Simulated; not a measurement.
Structure: CsAsF6 (R-3) from a database of computed structures, at its r2SCAN minimum. The symmetry is R-3 (No. 148, trigonal); conventional cell a = 7.700 Å, c = 7.907 Å, 16.92 Å³ an atom. Cs is surrounded by 12 F at 3.12–3.26 Å; As is surrounded by 6 F at 1.74 Å; F is surrounded by 1 As at 1.74 Å and 2 Cs at 3.12–3.26 Å.

```cif
data_structure
_symmetry_space_group_name_H-M 'P 1'
_symmetry_Int_Tables_number 1
_cell_length_a 5.1683
_cell_length_b 5.1683
_cell_length_c 5.1683
_cell_angle_alpha 96.309
_cell_angle_beta 96.309
_cell_angle_gamma 96.309
_cell_volume 135.34
loop_
_atom_site_label
_atom_site_type_symbol
_atom_site_fract_x
_atom_site_fract_y
_atom_site_fract_z
_atom_site_occupancy
Cs1 Cs 0.50000 0.50000 0.50000 1
As1 As 0.00000 0.00000 0.00000 1
F1 F 0.17887 0.28122 0.92392 1
F2 F 0.28122 0.92392 0.17887 1
F3 F 0.07608 0.82113 0.71878 1
F4 F 0.71878 0.07608 0.82113 1
F5 F 0.82113 0.71878 0.07608 1
F6 F 0.92392 0.17887 0.28122 1
```

4 runs of a plane-wave code on this cell differ in the functional (and in the settings that go with it). Levels are in eV from each run's valence top; v1 is the last filled band, c1 the first empty one.

Run A, mean stress +0.1 GPa (compression positive):

| point | v5 | v3 | v1 | c1 | c2 | c3 |
| --- | --- | --- | --- | --- | --- | --- |
| Γ | -0.48 | -0.22 | -0.04 | 9.14 | 13.18 | 13.43 |
| L | -0.72 | -0.10 | 0.00 | 9.98 | 12.71 | 13.09 |
| T | -0.84 | -0.11 | -0.04 | 10.17 | 13.60 | 13.60 |
| P₀ | -0.82 | -0.10 | -0.04 | 10.16 | 13.74 | 13.74 |

Run B, mean stress +4.4 GPa (compression positive):

| point | v5 | v3 | v1 | c1 | c2 | c3 |
| --- | --- | --- | --- | --- | --- | --- |
| Γ | -0.56 | -0.22 | -0.03 | 5.92 | 9.96 | 10.38 |
| L | -0.69 | -0.11 | 0.00 | 6.62 | 9.65 | 10.02 |
| T | -0.79 | -0.10 | -0.05 | 6.77 | 10.50 | 10.50 |
| P₀ | -0.80 | -0.08 | -0.05 | 6.77 | 10.64 | 10.64 |

Run C, mean stress 0.0 GPa (compression positive):

| point | v5 | v3 | v1 | c1 | c2 | c3 |
| --- | --- | --- | --- | --- | --- | --- |
| Γ | -0.55 | -0.22 | -0.03 | 6.78 | 10.89 | 11.16 |
| L | -0.70 | -0.10 | 0.00 | 7.49 | 10.52 | 10.85 |
| T | -0.80 | -0.10 | -0.04 | 7.65 | 11.34 | 11.34 |
| P₀ | -0.81 | -0.08 | -0.04 | 7.65 | 11.48 | 11.48 |

Run D, mean stress +0.1 GPa (compression positive):

| point | v5 | v3 | v1 | c1 | c2 | c3 |
| --- | --- | --- | --- | --- | --- | --- |
| Γ | -0.48 | -0.22 | -0.04 | 8.37 | 12.39 | 12.63 |
| L | -0.72 | -0.10 | 0.00 | 9.19 | 11.92 | 12.30 |
| T | -0.83 | -0.11 | -0.04 | 9.38 | 12.81 | 12.81 |
| P₀ | -0.82 | -0.09 | -0.04 | 9.37 | 12.95 | 12.95 |

Q: Match the runs to PBE, r2SCAN, HSE06, PBE0.

A: A is PBE0, B is PBE, C is r2SCAN, D is HSE06. In order of the gap: PBE 5.92, r2SCAN 6.78, HSE06 8.37, PBE0 9.14 eV.

Calculated for a static, non-magnetic cell.

The runs are scalar-relativistic, without spin-orbit coupling.

The program warns that its thresholds are loose for a hybrid's stress.

The meshes of the hybrids are coarse, so their gaps aren't converged to the digits shown.

Wall-clock times with 8 atoms in the input: PBE band structure, 5.8 s; r2SCAN single point, 12 s; PBE relaxation, 27 s; r2SCAN relaxation, 48 s; HSE06 single point, 1.8 min; PBE0 single point, 1.8 min. They ran on 4 threads of Arm Neoverse V1. Launch command: `dft run input.yaml --threads 4 --pin off --max-ram 5529MiB --backend cpu --events-out ev --progress --plain --runs-dir out`. Each time covers all that its run computed. The hosts were shared with other jobs. The program was a development build.
